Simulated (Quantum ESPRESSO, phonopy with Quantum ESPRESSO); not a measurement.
# AgCl (Fm-3m): a volume series of phonon spectra, part 6 of 8

Wanted: mode Grüneisen parameters of AgCl and a free-energy fit over volumes.

Measurements to reproduce:
- volume expansion coefficient 98.7 1e-6/K near room temperature (given in “Descriptors for thermal expansion in solids”, 2017, arXiv:1701.03966)
- heat capacity C_P per formula unit 53 J/mol/K near room temperature (given in “High-Throughput Prediction of Finite-Temperature Properties using the Quasi-Harmonic Approximation”, 2016, arXiv:1603.06924)

Quantum ESPRESSO 7.5; DFT LDA, scalar-relativistic, plane waves, GBRV ultrasoft pseudopotentials.

So far. Step 5 (Born charges and dielectric tensor): The Born charges sum to zero within 0.0047 e; the rest is removed before use. Acoustic frequencies in this log differ from zero by the error of the sum rule, which ph.x does not impose. Step 6 (Forces on a displaced cell, k-mesh 3×3×3): At this level the gap is 0.62 eV on the k-mesh of the self-consistent run, which can miss the band edges.

The database entry behind the starting cell differs from later determinations by our own check (an axis about 1.4 % short against later determinations), so it need not match the best structure at ambient conditions.

**8. Lattice dynamics at this volume, k-mesh 6×6×6, supercell k mesh 3×3×3**

This step: DFT LDA, scalar-relativistic, plane waves, GBRV ultrasoft pseudopotentials (phonopy with Quantum ESPRESSO 4.10.0 / 7.5).

Wall time 100 s (8 threads of Arm Neoverse V2, shared host).

Numbers from this step:

| Property | Result |
| --- | --- |
| point group | m-3m |
| highest frequency | 217 cm⁻¹ |
| lowest frequency on the path | -7.4 cm⁻¹ |
| Γ frequencies | 0, 0, 0, 136.3, 136.3, 136.3 cm⁻¹ (negative: imaginary) |

Phonopy, LO-TO term from ph.x's tensors. The phonon branches at the labelled points (cm⁻¹):

```
    point  branch 1  branch 2  branch 3  branch 4  branch 5  branch 6
        Γ         0         0         0       136       136       187
  halfway        14        14        94       150       150       175
        X        30        30        53       176       176       215
  halfway        31        47        51       169       179       210
        U        35        46        73       150       185       198
jump to K        35        46        73       150       185       198
  halfway         9        64        90        94       150       192
        Γ         0         0         0       136       136       187
  halfway        37        37        83       115       115       201
        L        69        69        76        76       112       217
  halfway        45        48        91       121       152       206
        W        40        40        82       153       190       190
  halfway        32        49        58       166       179       206
        X        30        30        53       176       176       215
```

The phonon branches as a text plot (rows in cm⁻¹):

```
    212 |          *****                       *******        ***
    203 |         *     **                  ***       **     *
    194 |                 *********      ***            *****
    184 |**     **      ****       ******                * **
    175 |  *****   *****    **                          *    ****
    166 |         *    **                              *     *
    156 |       **       *    **                      *   ***
    147 |    ***          *     ***                     **
    138 |****                      ******            *
    128 |                  *         *   ***           *
    119 |                          **       *       * *
    109 |                   **   **             **** *
    100 |                   ****             ***    *
     91 |     ****         *  ***            ***    ****
     81 |    *                   **         *   * **    ****
     72 |         *       *   **                 *          *
     63 |  **      **    *      *          *    * **
     53 |            ****   **     **          *    **       ****
     44 |              * ***     **      **  **       ******* **
     35 | *           ********     ***      *              ******
     25 |       *******                 *  *                    *
     16 |     **              **     *   **
      7 |    *                  *       *
     -3 |****                    *******
         Γ           X  U|K            Γ         L        W     X
```

The modes has structure finer than the step of the table below, so its rows give means over 10 cm⁻¹, whole bins alone (the curve runs from -17.8 to 233 cm⁻¹). Peaks (cm⁻¹: height): Ag 32.7: 0.0408, 53.3: 0.0357, 61.2: 0.0297, 69.0: 0.0296, 86.4: 0.0349; Cl 32.7: 0.0123, 80.1: 0.0105, 141.7: 0.0270, 154.3: 0.0252, 200.1: 0.0457.

Phonopy on the run's constants, 19x19x19 mesh, Gaussian sigma 2.0 cm⁻¹. Modes against wavenumber; means over each step; values in 1/cm⁻¹/cell:

```
wavenumber (cm⁻¹)       Ag       Cl
              -10   9.3e-4   3.4e-4
                0  0.00154   5.7e-4
               10  0.00638  0.00235
               20   0.0142  0.00501
               30   0.0339   0.0103
               40   0.0345   0.0107
               50   0.0328  0.00967
               60   0.0266  0.00765
               70   0.0243  0.00606
               80   0.0277  0.00871
               90   0.0284  0.00647
              100   0.0110  0.00520
              110  0.00909  0.00896
              120  0.00772   0.0122
              130  0.00815   0.0183
              140  0.00782   0.0225
              150  0.00570   0.0200
              160  0.00496   0.0183
              170  0.00415   0.0173
              180  0.00319   0.0176
              190  0.00241   0.0241
              200  0.00324   0.0431
              210  0.00119   0.0226
              220   3.6e-5  0.00193
```

No LO-TO term. Modes at Γ, with each element's share of the kinetic energy:

```
mode  frequency (cm⁻¹)  symmetry  Ag %  Cl %
   1               0.0       T1u    75    25
   2               0.0       T1u    75    25
   3               0.0       T1u    75    25
   4             136.3       T1u    25    75
   5             136.3       T1u    25    75
   6             136.3       T1u    25    75
```

Displacements in mode 6 (136.3 cm⁻¹), the largest set to 1:
```
Ag1  0.00  0.08 -0.33
Cl2  0.00 -0.24  1.00
```

No mode is imaginary beyond numerical noise along the path.

The time given is that of the 2 pw.x runs on displaced cells behind this step.

**9. Ground state at this cell, V/V0 1.015**

A tight ground state at this cell gives the energy of this member; its pressure is the stress at this cutoff, which can carry an offset from the finite basis.

This step: DFT LDA, scalar-relativistic, plane waves, GBRV ultrasoft pseudopotentials (Quantum ESPRESSO 7.5).

System of this step: AgCl. It takes space group Fm-3m (No. 225, cubic). The conventional cell has a = 5.363 Å, b = 5.363 Å, c = 5.363 Å, α = 90.00°, β = 90.00°, γ = 90.00°. Nearest to Ag lie 6 Cl at 2.68 Å. Cl has 6 Ag at 2.68 Å nearest. Farther neighbours and most contacts between anions are not listed.

scf.in reads:

```
&control
   calculation = 'scf'
   prefix = 'x'
   outdir = './tmp'
   pseudo_dir = './pseudo'
   tprnfor = .true.
   tstress = .true.
/
&system
   ibrav = 0
   nat = 2
   ntyp = 2
   ecutwfc = 40.0
   ecutrho = 240.0
   occupations = 'fixed'
   nbnd = 15
/
&electrons
   conv_thr = 1.0d-12
   mixing_beta = 0.7
   electron_maxstep = 100
/
ATOMIC_SPECIES
 Ag    107.8682  Ag.upf
 Cl     35.4500  Cl.upf
CELL_PARAMETERS angstrom
     0.000000000    2.681510702    2.681510702
     2.681510702    0.000000000    2.681510702
     2.681510702    2.681510702    0.000000000
ATOMIC_POSITIONS crystal
 Ag     0.000000000   0.000000000   0.000000000
 Cl     0.500000000   0.500000000   0.500000000
K_POINTS automatic
 8 8 8 0 0 0
```

Launch:

```bash
OMP_NUM_THREADS=1 mpirun -n 8 pw.x -nk 8 -in scf.in > scf.out
```

What it wrote:

```text
[banner, memory and clock lines left out]
Program PWSCF v.7.5

     Message from routine setup:
     using ibrav=0 with symmetry is DISCOURAGED, use correct ibrav instead

     G-vector sticks info

     bravais-lattice index     =            0
     lattice parameter (alat)  =       7.1663  a.u.
     unit-cell volume          =     260.2347 (a.u.)^3
     number of atoms/cell      =            2
     number of atomic types    =            2
     number of electrons       =        26.00
[...]
Total force =     0.000000     Total SCF correction =     0.000000

     Computing stress (Cartesian axis) and pressure

     negative rho (up, down):  1.425E-02 0.000E+00
          total   stress  (Ry/bohr**3)                   (kbar)     P=      -10.57
  -0.00007186   0.00000000   0.00000000          -10.57        0.00        0.00
   0.00000000  -0.00007186   0.00000000            0.00      -10.57        0.00
   0.00000000   0.00000000  -0.00007186            0.00        0.00      -10.57

     XML data file, charge density, pseudopotentials, collected wavefunctions
[key lines of the parts left out:]
!    total energy              =    -329.04757666 Ry
convergence has been achieved in  11 iterations
```

Elapsed: 2.7 s, on 8 MPI ranks; 21 s of CPU time.

At this level the gap is 0.62 eV on the k-mesh of the self-consistent run, which can miss the band edges.

**10. Zone-centre response**

In a polar crystal the Born charges and ε∞ give the long-range dipole term that a finite supercell misses. They are those of this k-mesh and were not tested on a denser one; where the gap is small they converge slowly, and the LO modes with them.

ph.in reads:

```
phonons
&inputph
   prefix = 'x'
   outdir = './tmp'
   fildyn = 'x.dyn'
   tr2_ph = 1.0d-18
   epsil = .true.
/
0.000000000 0.000000000 0.000000000
```

scf.in is that of step 9.

Launch:

```bash
OMP_NUM_THREADS=1 mpirun -n 8 ph.x -nk 8 -in ph.in > ph.out
```

What it wrote:

```text
[banner, memory and clock lines left out]
Program PHONON v.7.5

     ./tmp/x.save/

     IMPORTANT: XC functional enforced from input :
     Exchange-correlation= PZ
                           (   1   1   0   0   0   0   0)
     Any further DFT definition will be discarded
     Please, verify this is what you really want

     G-vector sticks info

     negative rho (up, down):  1.425E-02 0.000E+00
     Reading collected, re-writing distributed wavefunctions in ./tmp/

     Number and degeneracy of irreps per q-point
       N         xq(1)         xq(2)         xq(3)   N irreps
[...]
freq (    1) =      -0.190753 [THz] =      -6.362851 [cm-1]
     freq (    2) =      -0.190753 [THz] =      -6.362851 [cm-1]
     freq (    3) =      -0.190753 [THz] =      -6.362851 [cm-1]
     freq (    4) =       3.875825 [THz] =     129.283614 [cm-1]
     freq (    5) =       3.875825 [THz] =     129.283614 [cm-1]
     freq (    6) =       3.875825 [THz] =     129.283614 [cm-1]
 **************************************************************************

     Mode symmetry, O_h (m-3m)  point group:

     freq (   1-   3) =         -6.4  [cm-1]   --> T_1u G_15  G_4- I
     freq (   4-   6) =        129.3  [cm-1]   --> T_1u G_15  G_4- I
```

Run time: 51 s. Hardware: 8 MPI ranks.

ε∞:

```
5.85 0.00 0.00
0.00 5.85 0.00
0.00 0.00 5.85
```

The Born charges sum to zero within 0.0044 e; the rest is removed before use. Acoustic frequencies in this log differ from zero by the error of the sum rule, which ph.x does not impose.

**11. Forces on a displaced cell, k-mesh 3×3×3 (run 2)**

One atom (for the harmonic constants) or a pair of atoms (for the cubic ones) is moved by a few hundredths of an ångström; the forces on all atoms give a column of force constants. The threshold is tight because the forces are small.

System of this step: AgCl. Symmetry: Imm2, No. 44, orthorhombic system. Conventional cell: a = 7.584 Å, b = 10.726 Å, c = 7.584 Å, α = 90.00°, β = 90.00°, γ = 90.00°. Nearest to Ag lie 6 Cl at 2.67 to 2.70 Å. Ag has 6 Cl at 2.68 Å nearest. Nearest to Ag lie 6 Cl at 2.68 Å. Cl has 6 Ag at 2.68 Å nearest. Farther neighbours and most contacts between anions are not listed.

disp-00001.in reads:

```
&control
   calculation = 'scf'
   prefix = 'x'
   outdir = './tmp'
   pseudo_dir = './pseudo'
   tprnfor = .true.
   disk_io = 'none'
/
&system
   ibrav = 0
   nat = 16
   ntyp = 2
   ecutwfc = 40.0
   ecutrho = 240.0
   occupations = 'fixed'
   nbnd = 106
/
&electrons
   conv_thr = 1.0d-11
   mixing_beta = 0.7
   electron_maxstep = 100
/
ATOMIC_SPECIES
 Ag    107.8682  Ag.upf
 Cl     35.4500  Cl.upf
CELL_PARAMETERS angstrom
     0.000000000    5.363021404    5.363021404
     5.363021404    0.000000000    5.363021404
     5.363021404    5.363021404    0.000000000
ATOMIC_POSITIONS crystal
 Ag     0.002636972   0.000000000   0.000000000
 Ag     0.500000000   0.000000000   0.000000000
 Ag     0.000000000   0.500000000   0.000000000
 Ag     0.500000000   0.500000000   0.000000000
 Ag     0.000000000   0.000000000   0.500000000
 Ag     0.500000000   0.000000000   0.500000000
 Ag     0.000000000   0.500000000   0.500000000
 Ag     0.500000000   0.500000000   0.500000000
 Cl     0.250000000   0.250000000   0.250000000
 Cl     0.750000000   0.250000000   0.250000000
 Cl     0.250000000   0.750000000   0.250000000
 Cl     0.750000000   0.750000000   0.250000000
 Cl     0.250000000   0.250000000   0.750000000
 Cl     0.750000000   0.250000000   0.750000000
 Cl     0.250000000   0.750000000   0.750000000
 Cl     0.750000000   0.750000000   0.750000000
K_POINTS automatic
 3 3 3 0 0 0
```

Launch:

```bash
OMP_NUM_THREADS=1 mpirun -n 4 pw.x -nk 4 -in disp-00001.in > disp-00001.out
```

What it wrote:

```text
[banner, memory and clock lines left out]
Program PWSCF v.7.5

     Message from routine setup:
     using ibrav=0 with symmetry is DISCOURAGED, use correct ibrav instead

     G-vector sticks info

     bravais-lattice index     =            0
     lattice parameter (alat)  =      14.3325  a.u.
     unit-cell volume          =    2081.8776 (a.u.)^3
     number of atoms/cell      =           16
     number of atomic types    =            2
     number of electrons       =       208.00
[...]
atom    1 type  1   force =    -0.00000000   -0.00141546   -0.00141546
     atom    2 type  1   force =    -0.00000000    0.00032422    0.00032422
     atom    3 type  1   force =     0.00023920   -0.00001281    0.00008502
[...]
atom   15 type  2   force =    -0.00000219   -0.00008150   -0.00008150
     atom   16 type  2   force =     0.00000089   -0.00000919   -0.00000919

     Total force =     0.002493     Total SCF correction =     0.000004
     Message from routine punch:
     Nothing written, as per user request (disk_io='none')
[key lines of the parts left out:]
!    total energy              =   -2632.37977684 Ry
convergence has been achieved in  13 iterations
```

Run time: 97 s. Hardware: 4 MPI ranks; 6.5 min of CPU time.

**12. Phonons, k-mesh 6×6×6, supercell k mesh 3×3×3**

This step: DFT LDA, scalar-relativistic, plane waves, GBRV ultrasoft pseudopotentials (phonopy with Quantum ESPRESSO 4.10.0 / 7.5).

Run time: 98 s. Hardware: 8 threads.

No mode is imaginary beyond numerical noise along the path. The highest zone-centre mode (no LO–TO term) moved by -5.2 % for a volume change of +1.5 %.

The time given is that of the 2 pw.x runs on displaced cells behind this step.

**13. Self-consistent run, V/V0 0.985**

A tight ground state at this cell gives the energy of this member; its pressure is the stress at this cutoff, which can carry an offset from the finite basis.

This step: DFT LDA, scalar-relativistic, plane waves, GBRV ultrasoft pseudopotentials (Quantum ESPRESSO 7.5).

System of this step: AgCl. It takes space group Fm-3m (No. 225, cubic). The conventional cell has a = 5.310 Å, b = 5.310 Å, c = 5.310 Å, α = 90.00°, β = 90.00°, γ = 90.00°. Ag has 6 Cl at 2.65 Å nearest. Nearest to Cl lie 6 Ag at 2.65 Å. Farther neighbours and most contacts between anions are not listed.

scf.in, as its differences from that of step 10:

```diff
@@ -26,5 +26,5 @@
 CELL_PARAMETERS angstrom
-     0.000000000    2.681510702    2.681510702
-     2.681510702    0.000000000    2.681510702
-     2.681510702    2.681510702    0.000000000
+     0.000000000    2.654827233    2.654827233
+     2.654827233    0.000000000    2.654827233
+     2.654827233    2.654827233    0.000000000
 ATOMIC_POSITIONS crystal
```

Launch:

```bash
OMP_NUM_THREADS=1 mpirun -n 8 pw.x -nk 8 -in scf.in > scf.out
```

What it wrote:

```text
[banner, memory and clock lines left out]
Program PWSCF v.7.5

     Message from routine setup:
     using ibrav=0 with symmetry is DISCOURAGED, use correct ibrav instead

     G-vector sticks info

     bravais-lattice index     =            0
     lattice parameter (alat)  =       7.0950  a.u.
     unit-cell volume          =     252.5430 (a.u.)^3
     number of atoms/cell      =            2
     number of atomic types    =            2
     number of electrons       =        26.00
[...]
Total force =     0.000000     Total SCF correction =     0.000000

     Computing stress (Cartesian axis) and pressure

     negative rho (up, down):  1.425E-02 0.000E+00
          total   stress  (Ry/bohr**3)                   (kbar)     P=       11.42
   0.00007763  -0.00000000   0.00000000           11.42       -0.00        0.00
  -0.00000000   0.00007763  -0.00000000           -0.00       11.42       -0.00
   0.00000000  -0.00000000   0.00007763            0.00       -0.00       11.42

     XML data file, charge density, pseudopotentials, collected wavefunctions
[key lines of the parts left out:]
!    total energy              =    -329.04710401 Ry
convergence has been achieved in  11 iterations
```

Elapsed: 2.8 s, on 8 MPI ranks; 21 s of CPU time.

The run ends at a pressure of 1.14 GPa.

**14. Zone-centre response**

In a polar crystal the Born charges and ε∞ give the long-range dipole term that a finite supercell misses. They are those of this k-mesh and were not tested on a denser one; where the gap is small they converge slowly, and the LO modes with them.

ph.in is that of step 10.

scf.in is that of step 13.

Launch:

```bash
OMP_NUM_THREADS=1 mpirun -n 8 ph.x -nk 8 -in ph.in > ph.out
```

What it wrote:

```text
[banner, memory and clock lines left out]
Program PHONON v.7.5

     ./tmp/x.save/

     IMPORTANT: XC functional enforced from input :
     Exchange-correlation= PZ
                           (   1   1   0   0   0   0   0)
     Any further DFT definition will be discarded
     Please, verify this is what you really want

     G-vector sticks info

     negative rho (up, down):  1.425E-02 0.000E+00
     Reading collected, re-writing distributed wavefunctions in ./tmp/

     Number and degeneracy of irreps per q-point
       N         xq(1)         xq(2)         xq(3)   N irreps
[...]
freq (    1) =      -0.207994 [THz] =      -6.937949 [cm-1]
     freq (    2) =      -0.207994 [THz] =      -6.937949 [cm-1]
     freq (    3) =      -0.207994 [THz] =      -6.937949 [cm-1]
     freq (    4) =       4.303314 [THz] =     143.543111 [cm-1]
     freq (    5) =       4.303314 [THz] =     143.543111 [cm-1]
     freq (    6) =       4.303314 [THz] =     143.543111 [cm-1]
 **************************************************************************

     Mode symmetry, O_h (m-3m)  point group:

     freq (   1-   3) =         -6.9  [cm-1]   --> T_1u G_15  G_4- I
     freq (   4-   6) =        143.5  [cm-1]   --> T_1u G_15  G_4- I
```

It took 50 s on 8 MPI ranks.

ε∞:

```
5.97 0.00 0.00
0.00 5.97 0.00
0.00 0.00 5.97
```

The Born charges sum to zero within 0.0049 e; the rest is removed before use. Acoustic frequencies in this log differ from zero by the error of the sum rule, which ph.x does not impose.

**15. Forces on a displaced cell, k-mesh 4×4×4**

One atom (for the harmonic constants) or a pair of atoms (for the cubic ones) is moved by a few hundredths of an ångström; the forces on all atoms give a column of force constants. The threshold is tight because the forces are small.

System of this step: AgCl. Symmetry: Imm2, No. 44, orthorhombic system. The conventional cell has a = 7.509 Å, b = 10.619 Å, c = 7.509 Å, α = 90.00°, β = 90.00°, γ = 90.00°. Nearest to Ag lie 6 Cl at 2.64 to 2.67 Å. Nearest to Ag lie 6 Cl at 2.65 Å. Cl has 6 Ag at 2.65 Å nearest. Farther neighbours and most contacts between anions are not listed.

disp-00001.in, as its differences from that of step 11:

```diff
@@ -26,7 +26,7 @@
 CELL_PARAMETERS angstrom
-     0.000000000    5.363021404    5.363021404
-     5.363021404    0.000000000    5.363021404
-     5.363021404    5.363021404    0.000000000
+     0.000000000    5.309654466    5.309654466
+     5.309654466    0.000000000    5.309654466
+     5.309654466    5.309654466    0.000000000
 ATOMIC_POSITIONS crystal
- Ag     0.002636972   0.000000000   0.000000000
+ Ag     0.002663476   0.000000000   0.000000000
  Ag     0.500000000   0.000000000   0.000000000
@@ -47,2 +47,2 @@
 K_POINTS automatic
- 3 3 3 0 0 0
+ 4 4 4 0 0 0
```

Launch:

```bash
OMP_NUM_THREADS=1 mpirun -n 4 pw.x -nk 4 -in disp-00001.in > disp-00001.out
```

What it wrote:

```text
[banner, memory and clock lines left out]
Program PWSCF v.7.5

     Message from routine setup:
     using ibrav=0 with symmetry is DISCOURAGED, use correct ibrav instead

     G-vector sticks info

     bravais-lattice index     =            0
     lattice parameter (alat)  =      14.1899  a.u.
     unit-cell volume          =    2020.3442 (a.u.)^3
     number of atoms/cell      =           16
     number of atomic types    =            2
     number of electrons       =       208.00
[...]
atom    1 type  1   force =    -0.00000000   -0.00167047   -0.00167047
     atom    2 type  1   force =    -0.00000000    0.00034920    0.00034920
     atom    3 type  1   force =     0.00025113   -0.00001467    0.00009786
[...]
atom   15 type  2   force =    -0.00000149   -0.00010569   -0.00010569
     atom   16 type  2   force =     0.00000104   -0.00001005   -0.00001005

     Total force =     0.002960     Total SCF correction =     0.000008
     Message from routine punch:
     Nothing written, as per user request (disk_io='none')
[key lines of the parts left out:]
!    total energy              =   -2632.37678573 Ry
convergence has been achieved in  13 iterations
```

Run time: 3.6 min. Hardware: 4 MPI ranks.

[end of part 6 of 8]

[Logs are printed without paths, hosts, clocks, repeated set-up lines and the standing remarks that a program may print on its own settings, such as how far it seeks lower states.]

[Hosts, paths, dates, database ids (printed as entryN), source tags and the programs' standing remarks are cut or masked in the printed files.]

[A step with changed settings may run another functional than the one named; its input shows which.]

[Of the runs on displaced cells, only some may be shown.]
